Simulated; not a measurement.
Gradients around a point defect in CaF2 with Ag replacing Ca

Defect: Ag replacing Ca, cell charge -1, 24 atoms; a supercell of CaF2 (fluorite type, Fm-3m) built from a refined structure from the COD, with the ions relaxed around the defect (PBE).

```cif
data_Ca7AgF16
_symmetry_space_group_name_H-M 'Fm-3m'
_symmetry_Int_Tables_number 225
_cell_length_a 10.9240
_cell_length_b 10.9240
_cell_length_c 10.9240
_cell_angle_alpha 90.000
_cell_angle_beta 90.000
_cell_angle_gamma 90.000
loop_
_atom_site_label
_atom_site_type_symbol
_atom_site_symmetry_multiplicity
_atom_site_Wyckoff_symbol
_atom_site_fract_x
_atom_site_fract_y
_atom_site_fract_z
Ag Ag 4 a 0.0000 0.0000 0.0000
Ca2 Ca 24 d 0.2500 0.2500 0.0000
Ca8 Ca 4 b 0.5000 0.5000 0.5000
F9 F 32 f 0.1327 0.1327 0.1327
F12 F 32 f 0.6226 0.3774 0.3774
```

One atom of each set is listed; the run and its k-mesh use a cell of 24 atoms with edges of 7.72, 7.72, 7.72 Å.

Level of theory: DFT, PBE, plane waves and PAW, scalar-relativistic, 420 eV cutoff, Γ-centred 3×3×3 k-points, Fermi–Dirac smearing 0.01 eV, cell charge -1.

V_zz is the principal component of the electric field gradient with the largest magnitude, η = (V_xx − V_yy)/V_zz and C_Q = eQV_zz/h.

Moments used: Q(43Ca) = -40.80 mb. A dash for C_Q marks nuclei without such a moment.

Problem. List the sites by distance from the defect with their parameters.

Solution. The run is not spin-polarised.

```
site  atoms alike  distance (Å)  to the next image (Å)  V_zz (10²¹ V/m²)     η  C_Q (MHz)
  Ag            1          0.00                   7.72              0.00     –          –
  F9            8          2.51                   5.86              0.32  0.00          –
 Ca2            6          3.86                   3.86              1.03  0.48      -1.01
 F12            8          4.54                   4.54             -0.44  0.00          –
 Ca8            1          5.46                   5.46              0.00     –          0
```

In the pure host every site is cubic and has no gradient, so all of these come from the defect and its images.

The impurity has 8 F at 2.51 Å.

The defect repeats with the cell of 24 atoms, so it feels its images. Ca2, F12 and Ca8 lie about as near to a second image as to the first, so V_zz and η there (zeros too) aren't those beside a lone defect. The relaxation keeps the site symmetry m-3m of the start, so the impurity can't leave its site; a start off the site could end lower. A uniform background compensates the cell's charge. Without spin–orbit coupling (the program notes it for Ag) the gradients can shift by some per cent, and by up to a factor of two, as the program warns.

The run behind this (24 atoms in its input) took 43 s on one thread of Arm Neoverse V1. Launch command: `dft run input.yaml --threads 1 --pin off --max-ram 2560MiB --backend cpu --events-out ev --progress --plain --runs-dir out`. The machine was shared, so the time is rough. The program was a development build.
